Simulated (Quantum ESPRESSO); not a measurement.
A run of Quantum ESPRESSO 7.5:

Contents of pw.in:

```
&CONTROL
  calculation = 'scf'
  prefix = 'pwscf'
  outdir = './tmp'
  pseudo_dir = './pseudo'
  tprnfor = .true.
  disk_io = 'nowf'
/
&SYSTEM
  ibrav = 0
  nat = 4
  ntyp = 2
  ecutwfc = 88
  nbnd = 40
  input_dft = 'hse'
  occupations = 'smearing'
  smearing = 'fd'
  degauss = 0.00367493
  nqx1 = 3
  nqx2 = 3
  nqx3 = 2
  ecutfock = 176
/
&ELECTRONS
  conv_thr = 1d-07
  electron_maxstep = 120
  mixing_beta = 0.5
  adaptive_thr = .true.
/
ATOMIC_SPECIES
Ta   180.9479 Ta_ONCV_PBE-1.2.upf
N     14.0070 N_ONCV_PBE-1.2.upf
CELL_PARAMETERS angstrom
   2.9217699809    0.0000000000    0.0000000000
  -1.4608849905    2.5303270275    0.0000000000
   0.0000000000    0.0000000000    5.9165150000
ATOMIC_POSITIONS angstrom
Ta     0.0000000000    0.0000000000    2.9582575000
Ta     0.0000000000    0.0000000000    0.0000000000
N     -0.0000000002    1.6868846851    1.4791287500
N      1.4608849906    0.8434423424    4.4373862500
K_POINTS automatic
3 3 2 0 0 0
```

Potentials or basis: SG15 PBE 1.2.

Command:

```sh
$ OMP_NUM_THREADS=1 mpirun -n 2 pw.x -in pw.in > pw.out
```

Hardware: 2 MPI ranks on Arm Neoverse V1 (shared host).

Question: How long does it take, and how much memory?

Answer: Wall time 7.2 min on 2 MPI ranks on Arm Neoverse V1, on a shared host, peak memory 0.48 GiB a rank. Counts: scf iterations 17, k pools 1, bands 40, k points 6, g dense 33007.
